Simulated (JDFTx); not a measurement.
Wanted: the native input for a JDFTx 1.7.0 (patched build) run.

| Property | Result |
| --- | --- |
| Task | band structure |
| Functional | PBEsol |
| Potentials or basis | SG15-PBE-1.2 with smoothed tails |
| Cutoff | 1088 eV |
| Density cutoff | 8708 eV |
| k mesh | 4 × 4 × 4 |
| Occupations | fermi-dirac, width 0.05 eV |
| Spin | no spin polarisation |
| Band ratio of the Davidson solver | 1.3 |
| Local potential set to -Z/r beyond | 6 bohr |
| Bands | 14 |
| Density cutoff over wavefunction cutoff | 8 |
| Max SCF steps | 30 |
| SCF threshold on the energy | 1e-06 Ha |
| Solver of the electrons | minimize |
| Further solve for the empty bands | no |
| Start | density of an earlier self-consistent run, held fixed |
| Path | G-X-W-K-G-L-U-W-L-K-U-X |

AlP:

```
P Al
1.0
     0.00000    2.72550    2.72550
     2.72550    0.00000    2.72550
     2.72550    2.72550    0.00000
P Al
1 1
Direct
  0.75000 0.75000 0.75000
  0.00000 0.00000 0.00000
```

The input as run:

bands.in

```
include AlP.lattice
coords-type Lattice
include AlP.ionpos

ion-species pseudo/P.upf
ion-species pseudo/Al.upf
elec-cutoff 40 320
elec-ex-corr gga-PBEsol
elec-smearing Fermi 0.0018374661
elec-n-bands 14
electronic-minimize nIterations 30 energyDiffThreshold 1e-06
davidson-band-ratio 1.3
forces-output-coords Cartesian
include path.kpoints
symmetries none
fix-electron-density run.$VAR

dump-name bands.$VAR
dump End Ecomponents EigStats BandEigs Kpoints Forces
```

AlP.lattice

```
lattice \
    0.0000000000     5.1504485527     5.1504485527 \
    5.1504485527     0.0000000000     5.1504485527 \
    5.1504485527     5.1504485527     0.0000000000
```

AlP.ionpos

```
ion P      0.7500000000     0.7500000000     0.7500000000 1
ion Al     0.0000000000     0.0000000000     0.0000000000 1
```

path.kpoints

```
kpoint +0.0000000000 +0.0000000000 +0.0000000000 0.020000000000
kpoint +0.0714285714 +0.0000000000 +0.0714285714 0.020000000000
kpoint +0.1428571429 +0.0000000000 +0.1428571429 0.020000000000
kpoint +0.2142857143 +0.0000000000 +0.2142857143 0.020000000000
kpoint +0.2857142857 +0.0000000000 +0.2857142857 0.020000000000
kpoint +0.3571428571 +0.0000000000 +0.3571428571 0.020000000000
kpoint +0.4285714286 +0.0000000000 +0.4285714286 0.020000000000
kpoint +0.5000000000 +0.0000000000 +0.5000000000 0.020000000000
kpoint +0.5000000000 +0.0833333333 +0.5833333333 0.020000000000
kpoint +0.5000000000 +0.1666666667 +0.6666666667 0.020000000000
kpoint +0.5000000000 +0.2500000000 +0.7500000000 0.020000000000
kpoint +0.4375000000 +0.3125000000 +0.7500000000 0.020000000000
kpoint +0.3750000000 +0.3750000000 +0.7500000000 0.020000000000
kpoint +0.3281250000 +0.3281250000 +0.6562500000 0.020000000000
kpoint +0.2812500000 +0.2812500000 +0.5625000000 0.020000000000
kpoint +0.2343750000 +0.2343750000 +0.4687500000 0.020000000000
kpoint +0.1875000000 +0.1875000000 +0.3750000000 0.020000000000
kpoint +0.1406250000 +0.1406250000 +0.2812500000 0.020000000000
kpoint +0.0937500000 +0.0937500000 +0.1875000000 0.020000000000
kpoint +0.0468750000 +0.0468750000 +0.0937500000 0.020000000000
kpoint +0.0000000000 +0.0000000000 +0.0000000000 0.020000000000
kpoint +0.0833333333 +0.0833333333 +0.0833333333 0.020000000000
kpoint +0.1666666667 +0.1666666667 +0.1666666667 0.020000000000
kpoint +0.2500000000 +0.2500000000 +0.2500000000 0.020000000000
kpoint +0.3333333333 +0.3333333333 +0.3333333333 0.020000000000
kpoint +0.4166666667 +0.4166666667 +0.4166666667 0.020000000000
kpoint +0.5000000000 +0.5000000000 +0.5000000000 0.020000000000
kpoint +0.5250000000 +0.4500000000 +0.5250000000 0.020000000000
kpoint +0.5500000000 +0.4000000000 +0.5500000000 0.020000000000
kpoint +0.5750000000 +0.3500000000 +0.5750000000 0.020000000000
kpoint +0.6000000000 +0.3000000000 +0.6000000000 0.020000000000
kpoint +0.6250000000 +0.2500000000 +0.6250000000 0.020000000000
kpoint +0.5625000000 +0.2500000000 +0.6875000000 0.020000000000
kpoint +0.5000000000 +0.2500000000 +0.7500000000 0.020000000000
kpoint +0.5000000000 +0.2916666667 +0.7083333333 0.020000000000
kpoint +0.5000000000 +0.3333333333 +0.6666666667 0.020000000000
kpoint +0.5000000000 +0.3750000000 +0.6250000000 0.020000000000
kpoint +0.5000000000 +0.4166666667 +0.5833333333 0.020000000000
kpoint +0.5000000000 +0.4583333333 +0.5416666667 0.020000000000
kpoint +0.5000000000 +0.5000000000 +0.5000000000 0.020000000000
kpoint +0.4791666667 +0.4791666667 +0.5416666667 0.020000000000
kpoint +0.4583333333 +0.4583333333 +0.5833333333 0.020000000000
kpoint +0.4375000000 +0.4375000000 +0.6250000000 0.020000000000
kpoint +0.4166666667 +0.4166666667 +0.6666666667 0.020000000000
kpoint +0.3958333333 +0.3958333333 +0.7083333333 0.020000000000
kpoint +0.3750000000 +0.3750000000 +0.7500000000 0.020000000000
kpoint +0.6250000000 +0.2500000000 +0.6250000000 0.020000000000
kpoint +0.5833333333 +0.1666666667 +0.5833333333 0.020000000000
kpoint +0.5416666667 +0.0833333333 +0.5416666667 0.020000000000
kpoint +0.5000000000 +0.0000000000 +0.5000000000 0.020000000000
```

Potentials or basis: SG15-PBE-1.2 with smoothed tails.

Launch:

```sh
$ jdftx -c 1 -i bands.in -o bands.out
```

Results of the run:

```yaml
Band_gap_along_the_path: 1.39 eV, indirect (least direct gap 3.21 eV)
```

Caveat: the k mesh is coarse (spacing up to 0.50 Å⁻¹), so the values aren't converged.

It took 48 s on 1 thread of Arm Neoverse V1, with other jobs on the host, peak memory 0.12 GiB.
